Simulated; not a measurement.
K2Se (started from an entry of an open crystallographic database), relaxed with r2SCAN, was run in a PAW code under altered settings. All numbers are computed, without spin polarisation but where a row says otherwise.

```
K Se
1.0
     0.00000    3.84048    3.84048
     3.84048    0.00000    3.84048
     3.84048    3.84048    0.00000
K Se
2 1
Direct
  0.25000 0.25000 0.25000
  0.75000 0.75000 0.75000
  0.00000 0.00000 0.00000
```

The base run's other keys:
```yaml
kpoints:
  mp_grid: { grid: [4, 4, 4] }
hamiltonian:
  xc: pbe
scf:
  occupations: { method: fixed }
  n_extra_bands: 4
```

It takes 6 iterations with 2229 plane waves at 420 eV and 8 k points, and leaves a mean stress of +0.43 GPa. The gap over this mesh is 2.148 eV.

Outcomes, with energy and stress as changes against the base:
```
                                 setting            outcome  ΔF (meV/atom)  Δ mean stress (GPa)  gap on the mesh (eV)  iterations
                         scf.n_bands: 12            refused              –                    –                     –           –
                       basis.ecutwfc: 40  converged, warned        +717896              -211.08                  none          12
         kpoints.mp_grid.grid: [5, 5, 5]          converged           -0.2                 0.00                 2.150           6
               scf.occupations: cold 0.2          converged            0.0                 0.00                 2.148           6
                   scf.n_extra_bands: 24          converged            0.0                 0.00                 2.148           6
         kpoints.mp_grid.grid: [8, 8, 1]  converged, warned            +23                -0.53                 2.087           6
scf.occupations: methfessel_paxton 0.001          converged            0.0                 0.00                 2.148           6
         scf.occupations: gaussian 0.001          converged            0.0                 0.00                 2.148           6
              hamiltonian.dispersion: d2            refused              –                    –                     –           –
             scf.occupations: cold 0.001          converged            0.0                 0.00                 2.148           6
         kpoints.mp_grid.grid: [1, 1, 8]  converged, warned            +76                -1.60                 2.094           7
                    hamiltonian.xc: pw91            refused              –                    –                     –           –
                  hamiltonian.xc: pbesol          converged              –                -0.88                 2.054           6
```
A dash marks a value that wasn't obtained or can't be compared. Stress is positive in compression. Its mean hides that meshes of lower symmetry stress the axes unequally.

- scf.n_bands: 12. The program doesn't start. Error: YAML parse error: line 17 column 3: unknown field `n_bands`, expected one of max_iter, algorithm, n_extra_bands, self_checks, convergence, lower_state_search, omitted_lower_state_checks, lower_solution_reach, mixing, occupations, eigensolver, initial_density, exx
- basis.ecutwfc: 40. 59 plane waves in place of 2229. The free energy moves by +717896 meV an atom, the mean stress by -211.08 GPa and the gap on the mesh by -5.127 eV (no gap is left). The basis is too small: these are errors of the cutoff. Warned: band overlap at count, cutoff below recommended, metallic iterate, unresolved pair at count.
- kpoints.mp_grid.grid: [8, 8, 1]. The free energy moves by +23 meV an atom, the mean stress by -0.53 GPa (single components by up to 1.3) and the gap on the mesh by -0.061 eV (to 2.087). The mesh breaks the crystal's symmetry, so the stress, and any force that symmetry no longer fixes, lose it too. The mesh is too coarse. Warned: symmetry narrowed by mesh.
- hamiltonian.dispersion: d2. The input is refused before any iteration. Error: YAML parse error: line 14 column 15: hamiltonian.dispersion: `d2` is not `none`, `rvv10`, `d3bj`, `d3bjatm`, `d4` or a map `{method: …, s8: …, a1: …, a2_bohr: …}` (numbers without units, a2 in bohr) or `{method: …, functional: …}`
- kpoints.mp_grid.grid: [1, 1, 8]. The free energy moves by +76 meV an atom, the mean stress by -1.60 GPa and the gap on the mesh by -0.055 eV (to 2.094). The mesh breaks the crystal's symmetry, so the stress, and any force that symmetry no longer fixes, lose it too. The mesh is too coarse. Warned: symmetry narrowed by mesh.
- hamiltonian.xc: pw91. The program doesn't start. Error: YAML parse error: line 13 column 7: hamiltonian.xc: unknown variant `pw91`, expected one of […]
- hamiltonian.xc: pbesol. The mean stress moves by -0.88 GPa and the gap on the mesh by -0.094 eV (to 2.054). It's another functional on the same cell, so totals aren't comparable.

Within 1 meV an atom, 0.1 GPa and 0.005 eV of the base stay: kpoints.mp_grid.grid: [5, 5, 5]; scf.occupations: cold 0.2; scf.n_extra_bands: 24; scf.occupations: methfessel_paxton 0.001; scf.occupations: gaussian 0.001; scf.occupations: cold 0.001.

The runs are scalar-relativistic, without spin-orbit coupling.

Timing: 11 of the runs behind this (inputs of 3 atoms) took 0.2 to 0.78 s of wall time each (median 0.45 s), on 4 threads (processor not recorded). For example: PBE single point, 0.54 s. Launch command: `dft run input.yaml --threads 4 --pin off --max-ram 3686MiB --backend cpu --events-out ev --progress --plain --runs-dir out`. The program was a development build.
